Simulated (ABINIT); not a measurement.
Runs of ABINIT 10.8.3 (patched build) on Fe. Symmetry: Im-3m, No. 229, cubic system. The conventional cell has a = 2.886 Å, b = 2.886 Å, c = 2.886 Å, α = 90.00°, β = 90.00°, γ = 90.00°. Around Fe (site symmetry m-3m) lie 8 Fe at 2.50 Å. 

```tsv
level	gap on the mesh (eV)	pressure (GPa)	moment (μB)
PBEsol	none	-18.6	2.27
LDA	none	(a)	2.22
PW91	none	-11.2	2.23
RPBE	none	(b)	2.31
revPBE	none	-6.4	2.30
AM05	none	-18.0	2.34
```

Alike in all rows: task band structure; potentials or basis JTH PAW PBE v2.0; spin collinear, ferromagnetic start; cell as given; k mesh 13 × 13 × 13; cutoff (eV) 844; smearing fermi-dirac 0.05 eV.

**Question.** Estimate the missing entries.

**Answer.** (a) -25.9; (b) -4.9.

Caveats: the PAW data sets were made with another functional, which shifts forces and pressure a little.

A gap of «none» marks a metal or a gap under the smearing width.

Runs at the PBE level aren't shown here.

Cost: 6 timed runs behind this took 52 s to 1.8 min of wall time each (median 54 s), on one thread of Arm Neoverse V2. For example: LDA band structure, 52 s; AM05 band structure, 1.8 min. This isn't a like-for-like benchmark. The hosts were shared with other jobs.
